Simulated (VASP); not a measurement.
# Al2O3 (R3m) in VASP: settings compared, part 2 of 2

VASP 6.6.1. The steps go on from the part before.

### Step 4. Relaxation of cell and atoms, PBE

The input, INCAR:

```
SYSTEM = Al2O3
PREC = Accurate
ENCUT = 600
EDIFF = 1E-6
ISMEAR = -1
SIGMA = 0.05
LREAL = .FALSE.
LASPH = .TRUE.
NELM = 60
ALGO = Fast
ISIF = 3
LWAVE = .FALSE.
LCHARG = .FALSE.
GGA = PE
IBRION = 2
NSW = 60
EDIFFG = -0.005
PSTRESS = 0
```

The input, KPOINTS:

```
Automatic mesh
0
G
  7 7 7
  0 0 0
```

The input, POSCAR:

```
Al2O3
1.0
    1.5008432480      0.8665122532      5.7667137800
   -1.5008432480      0.8665122532      5.7667137800
    0.0000000000     -1.7330245065      5.7667137800
Al O
2 3
Direct
    0.3067396100      0.3067396100      0.3067396100
    0.8070612800      0.8070612800      0.8070612800
    0.1934948100      0.1934948100      0.1934948100
    0.4178758700      0.4178758700      0.4178758700
    0.9718274100      0.9718274100      0.9718274100
```

Potentials or basis: VASP PAW PBE potentials, release 64 (Al, O).

The run is started by

```sh
cat potpaw_PBE.64/Al/POTCAR potpaw_PBE.64/O/POTCAR > POTCAR
mpirun -np 1 vasp_std > vasp.out
```

OUTCAR:

```text
SYSTEM = Al2O3
   PREC = Accurate
   ENCUT = 600
   EDIFF = 1E-6
   ISMEAR = -1
   LREAL = .FALSE.
   LASPH = .TRUE.
   NELM = 60
   ISIF = 3
   GGA = PE
   IBRION = 2
   NSW = 60
   EDIFFG = -0.005
   PSTRESS = 0

 ion  position               nearest neighbor table
   1  0.307  0.307  0.307-   5 1.73   5 1.73   5 1.73   4 1.92   3 1.96   2 3.36   2 3.36   2 3.36

   2  0.807  0.807  0.807-   3 1.96   3 1.96   3 1.96   4 1.98   4 1.98   4 1.98   1 3.36   1 3.36
                             1 3.36
   3  0.193  0.193  0.193-   1 1.96   2 1.96   2 1.96   2 1.96
   4  0.418  0.418  0.418-   1 1.92   2 1.98   2 1.98   2 1.98
   5  0.972  0.972  0.972-   1 1.73   1 1.73   1 1.73

  LATTYP: Found a trigonal (rhomboedric) cell.
 ALAT       =     6.0214916558
 COS(alpha) =     0.8757511181

  Lattice vectors:

 A1 = (   1.5008432480,   0.8665122532,   5.7667137800)
 A2 = (  -1.5008432480,   0.8665122532,   5.7667137800)
 A3 = (   0.0000000000,  -1.7330245065,   5.7667137800)

Analysis of symmetry for initial positions (statically):
=====================================================================
 Subroutine PRICEL returns:
 Original cell was already a primitive cell.

 Routine SETGRP: Setting up the symmetry group for a
 trigonal (rhombohedral) supercell.
[... 183 lines left out ...]
  Total        2.1882781      2.1882781      1.8393319      0.0000000     -0.0000000      0.0000000
  in kB       77.9154188     77.9154188     65.4909064      0.0000000     -0.0000000      0.0000000
  external PRESSURE =      73.7739147 kB  Pullay stress =       0.0000000 kB
[... 299 lines left out ...]
--------------------------------------- Ionic step        9  -------------------------------------------

 number of electron      24.0000000 magnetization

 Free energy of the ion-electron system (eV)
  ---------------------------------------------------
  ext. energy  EPLUGINS =         0.00000000
  ---------------------------------------------------
  free energy    TOTEN  =       -36.95597191 eV

  energy without entropy =      -36.95597191  energy(sigma->0) =      -36.95597191

 E-fermi :   6.9765     XC(G=0): -11.1990

 val. band max:        5.9670172637   @ k =   0.0000   0.0000   0.0000
 cond. band min:       9.9855088887   @ k =   0.0000   0.0000   0.0000
 fundamental gap:      4.0184916251
 Fermi energy:         6.9765277418

 k-point     1 :       0.0000    0.0000    0.0000
  band No.  band energies     occupation
      1     -13.6614      2.00000
      2     -11.9536      2.00000
      3     -10.8310      2.00000
      4       1.0619      2.00000
      5       1.6329      2.00000
      6       2.1588      2.00000
[... 433 lines left out ...]
      3     -10.5260      2.00000
      4       0.1262      2.00000
      5       0.9754      2.00000
      6       1.6080      2.00000
[... 8 lines left out ...]
     15      15.4248      0.00000
     16      17.0713      0.00000

 [... further k-points ...]

------------------------ aborting loop because EDIFF is reached ----------------------------------------

  FORCE on cell =-STRESS in cart. coord.  units (eV):
  Direction    XX          YY          ZZ          XY          YZ          ZX
  --------------------------------------------------------------------------------------
  -------------------------------------------------------------------------------------
  Total       -0.0003562     -0.0003562      0.0073346      0.0000000     -0.0000000      0.0000000
  in kB       -0.0122808     -0.0122808      0.2528902      0.0000000     -0.0000000      0.0000000
  external PRESSURE =       0.0761095 kB  Pullay stress =       0.0000000 kB
[... 20 lines left out ...]
  FREE ENERGIE OF THE ION-ELECTRON SYSTEM (eV)
  ---------------------------------------------------
  free  energy   TOTEN  =       -36.9559719111 eV

  energy  without entropy=      -36.9559719111  energy(sigma->0) =      -36.95597191

 reached required accuracy - stopping structural energy minimisation
```

CONTCAR:

```text
Al2O3
   1.00000000000000
     1.5168325308724711    0.8757436699695006    5.8302574074665277
    -1.5168325308724711    0.8757436699695006    5.8302574074665277
     0.0000000000000000   -1.7514873400411677    5.8302574074666929
  Al              O
     2     3
Direct
     0.3067727036799960    0.3067727036799960    0.3067727036799960
     0.8070372681468794    0.8070372681468794    0.8070372681468794
     0.1934820235602747    0.1934820235602747    0.1934820235602748
     0.4178830601322189    0.4178830601322189    0.4178830601322188
     0.9718239244806348    0.9718239244806348    0.9718239244806348

  0.00000000E+00  0.00000000E+00  0.00000000E+00
  0.00000000E+00  0.00000000E+00  0.00000000E+00
  0.00000000E+00  0.00000000E+00  0.00000000E+00
  0.00000000E+00  0.00000000E+00  0.00000000E+00
  0.00000000E+00  0.00000000E+00  0.00000000E+00
```

Run time: 3.5 min. Hardware: 1 thread of Intel Xeon 6975P-C (Granite Rapids), shared host; peak memory 0.35 GiB.

Results:

```yaml
Free_energy: -36.9560 eV
Relaxed_volume: 9.29 Å³/atom
Relaxed_cell: a = 6.088 Å, b = 6.088 Å, c = 6.088 Å, α = 28.86°, β = 28.86°, γ = 28.86°
Space_group_after_relaxing_to_0.05_Å: R3m (No. 160)
Energy_gained_by_relaxing: 6.5 meV/atom
Ionic_steps: 9
Pressure_after_relaxing: 0.0 GPa
Band_gap_on_the_k_mesh: 4.02 eV, direct
```

Forces on the atoms (eV/Å):
```
Al   0.000  0.000  0.002
Al   0.000  0.000  0.001
O    0.000  0.000 -0.002
O    0.000  0.000  0.000
O    0.000  0.000  0.000
```

The path:
```tsv
step	energy change (eV)	largest force (eV/Å)	pressure (GPa)	volume (Å³)
1	0.0000	0.0762	7.38	45.00
2	-0.0084	0.1702	-5.64	47.75
3	-0.0324	0.0630	0.07	46.44
4	-0.0324	0.0656	-0.09	46.47
5	-0.0327	0.0152	-0.15	46.51
6	-0.0327	0.0130	-0.15	46.50
7	-0.0327	0.0080	0.08	46.45
8	-0.0327	0.0080	0.02	46.46
9	-0.0327	0.0024	0.01	46.47
```

Final structure:
```
Al O
1.0
     1.51683    0.87574    5.83026
    -1.51683    0.87574    5.83026
     0.00000   -1.75149    5.83026
Al O
2 3
Direct
  0.30677 0.30677 0.30677
  0.80704 0.80704 0.80704
  0.19348 0.19348 0.19348
  0.41788 0.41788 0.41788
  0.97182 0.97182 0.97182
```

Levels at points of the mesh, in eV from the valence-band top:
```
           k point  band 9  band 10  band 11  band 12  band 13  band 14  band 15  band 16
(0.00, 0.00, 0.00)   -1.81    -0.97    -0.97     0.00     4.02     7.48     7.65    12.29
```

Caveat: an odd mesh through Γ misses points on the zone boundary, where band edges often lie.

### Step 5. Relaxation of cell and atoms, PBE, target pressure 2 GPa, at which the enthalpy is minimised

Changes to INCAR since step 4:

```diff
@@ -17,2 +17,2 @@
 EDIFFG = -0.005
-PSTRESS = 0
+PSTRESS = 20
```

KPOINTS is that of step 4.

POSCAR is that of step 4.

The run is started by

```sh
cat potpaw_PBE.64/Al/POTCAR potpaw_PBE.64/O/POTCAR > POTCAR
mpirun -np 1 vasp_std > vasp.out
```

Wall time 3 min (1 thread of Intel Xeon 6975P-C (Granite Rapids), shared host); peak memory 0.35 GiB.

It converged, with:

```
Free energy                                            : -36.9531 eV
Relaxed volume                                         : 9.20 Å³/atom
Relaxed cell                                           : a = 6.064 Å, b = 6.064 Å, c = 6.064 Å, α = 28.89°, β = 28.89°, γ = 28.89°
Space group after relaxing (to 0.05 Å)                 : R3m (No. 160)
Energy change on relaxing (the enthalpy is what falls) : -6.0 meV/atom
Ionic steps                                            : 8
Pressure after relaxing                                : 2.1 GPa
Largest force after relaxing                           : 0.003 eV/Å
Band gap on the k mesh                                 : 4.10 eV, direct
```

Forces in eV/Å, atoms in the order of the input:
```
Al   0.000  0.000  0.000
Al   0.000  0.000  0.001
O    0.000  0.000  0.000
O    0.000  0.000 -0.003
O    0.000  0.000  0.001
```

Step by step:
```
step  energy change (eV)  largest force (eV/Å)  pressure (GPa)  volume (Å³)
   1              0.0000                0.0762            7.38        45.00
   2             -0.0276                0.1386           -2.48        46.99
   3             -0.0297                0.0403            2.07        46.02
   4             -0.0300                0.0421            1.93        46.04
   5             -0.0303                0.0091            1.90        46.06
   6             -0.0303                0.0059            1.90        46.06
   7             -0.0303                0.0053            1.89        46.06
   8             -0.0298                0.0030            2.06        46.02
```

Final structure:
```cif
data_structure
_symmetry_space_group_name_H-M 'P 1'
_symmetry_Int_Tables_number 1
_cell_length_a 6.0642
_cell_length_b 6.0642
_cell_length_c 6.0642
_cell_angle_alpha 28.886
_cell_angle_beta 28.886
_cell_angle_gamma 28.886
_cell_volume 46.02
loop_
_atom_site_label
_atom_site_type_symbol
_atom_site_fract_x
_atom_site_fract_y
_atom_site_fract_z
_atom_site_occupancy
Al1 Al 0.30674 0.30674 0.30674 1
Al2 Al 0.80704 0.80704 0.80704 1
O1 O 0.19353 0.19353 0.19353 1
O2 O 0.41787 0.41787 0.41787 1
O3 O 0.97182 0.97182 0.97182 1
```

Levels at points of the mesh, in eV from the valence-band top:
```csv
k point,band 9,band 10,band 11,band 12,band 13,band 14,band 15,band 16
"(0.00, 0.00, 0.00)",-1.84,-0.99,-0.99,0.00,4.10,7.55,7.70,12.36
```

Caveat: the cell is relaxed towards a set pressure, so the enthalpy falls and the energy may rise; an odd mesh through Γ misses points on the zone boundary, where band edges often lie.

### Step 6. Relaxation of cell and atoms, PBE, target pressure 5 GPa, at which the enthalpy is minimised

Changes to INCAR since step 5:

```diff
@@ -17,2 +17,2 @@
 EDIFFG = -0.005
-PSTRESS = 20
+PSTRESS = 50
```

KPOINTS is that of step 5.

POSCAR is that of step 5.

Potentials or basis: VASP PAW PBE potentials, release 64 (Al, O).

The run is started by

```sh
cat potpaw_PBE.64/Al/POTCAR potpaw_PBE.64/O/POTCAR > POTCAR
mpirun -np 1 vasp_std > vasp.out
```

It took 2.2 min on 1 thread of Intel Xeon 6975P-C (Granite Rapids), shared host; peak memory 0.34 GiB.

It converged, with:

* Free energy: -36.9397 eV
* Relaxed volume: 9.08 Å³/atom
* Relaxed cell: a = 6.033 Å, b = 6.033 Å, c = 6.033 Å, α = 28.92°, β = 28.92°, γ = 28.92°
* Space group after relaxing (to 0.05 Å): R3m (No. 160)
* Energy change on relaxing (the enthalpy is what falls): -3.3 meV/atom
* Ionic steps: 5
* Pressure after relaxing: 5.0 GPa
* Largest force after relaxing: 0.004 eV/Å
* Band gap on the k mesh: 4.21 eV, direct

Forces on the atoms (eV/Å):
```
Al   0.000  0.000 -0.002
Al   0.000  0.000 -0.003
O    0.000  0.000  0.004
O    0.000  0.000  0.001
O    0.000  0.000 -0.001
```

Stress tensor (GPa, compression positive):
```
5.07 0.00 0.00
0.00 5.07 0.00
0.00 0.00 4.98
```

Step by step:
```
step  energy change (eV)  largest force (eV/Å)  pressure (GPa)  volume (Å³)
   1              0.0000                0.0762            7.38        45.00
   2             -0.0272                0.0881            2.62        45.87
   3             -0.0169                0.0095            5.02        45.43
   4             -0.0171                0.0099            4.94        45.44
   5             -0.0165                0.0040            5.04        45.42
```

Final structure:
```yaml
crystal:
  lattice:
    - [1.50650, 0.86978, 5.77672]
    - [-1.50650, 0.86978, 5.77672]
    - [0.00000, -1.73956, 5.77672]
  atoms:
    - { symbol: Al, position: [0.30672, 0.30672, 0.30672] }
    - { symbol: Al, position: [0.80705, 0.80705, 0.80705] }
    - { symbol: O, position: [0.19358, 0.19358, 0.19358] }
    - { symbol: O, position: [0.41783, 0.41783, 0.41783] }
    - { symbol: O, position: [0.97182, 0.97182, 0.97182] }
```

Levels at points of the mesh, in eV from the valence-band top:
```
           k point  band 8  band 9  band 10  band 11  band 12  band 13  band 14  band 15  band 16
(0.00, 0.00, 0.00)   -1.89   -1.89    -1.01    -1.01     0.00     4.21     7.64     7.79    12.46
```

Caveat: the cell is relaxed towards a set pressure, so the enthalpy falls and the energy may rise; an odd mesh through Γ misses points on the zone boundary, where band edges often lie.

### Step 7. For comparison

An earlier run on the cell as given: functional PBE; potentials or basis VASP PAW PBE potentials, release 64 (Al, O); cutoff 520 eV; k mesh 10 × 10 × 10; occupations fermi-dirac, width 0.05 eV; no spin polarisation.

- Pressure: 7.7 GPa
- Largest force: 0.077 eV/Å
- Band gap on the k mesh: 4.30 eV, direct

### Step 8. The runs side by side

```tsv
task	level	potentials or basis	cell	k mesh	cutoff (eV)	smearing	ladder	target pressure	gap on the mesh (eV)	pressure (GPa)	relaxed volume (Å³/atom)	largest force (eV/Å)
relaxation of cell and atoms	LDA	VASP PAW LDA potentials, release 64 (Al, O)	relaxed	8 × 8 × 8	600	gaussian 0.02 eV	gaps	-	4.34	0.0	8.86	-
relaxation of cell and atoms	r2SCAN	VASP PAW PBE potentials, release 64 (Al, O)	relaxed	8 × 8 × 8	600	gaussian 0.02 eV	gaps	-	5.10	0.0	9.00	0.01
relaxation of cell and atoms	PBE	VASP PAW PBE potentials, release 64 (Al, O)	relaxed	7 × 7 × 7	600	fermi-dirac 0.05 eV	-	-	4.02	0.0	9.29	-
relaxation of cell and atoms	PBE	VASP PAW PBE potentials, release 64 (Al, O)	relaxed to 2 GPa	7 × 7 × 7	600	fermi-dirac 0.05 eV	-	2 GPa	4.10	2.1	-	-
relaxation of cell and atoms	PBE	VASP PAW PBE potentials, release 64 (Al, O)	relaxed to 5 GPa	7 × 7 × 7	600	fermi-dirac 0.05 eV	-	5 GPa	4.21	5.0	-	-
single point	PBE	VASP PAW PBE potentials, release 64 (Al, O)	as given	10 × 10 × 10	520	fermi-dirac 0.05 eV	-	-	4.30	7.7	-	0.08
```

Alike in all rows: no spin polarisation.

Caveats: an odd mesh through Γ misses points on the zone boundary, where band edges often lie (some runs); the cell is relaxed towards a set pressure, so the enthalpy falls and the energy may rise (some runs); the PAW data sets were made with another functional, which shifts forces and pressure a little (some runs).

Total energies depend on the potentials used, so only differences within one code and one set of settings carry meaning.
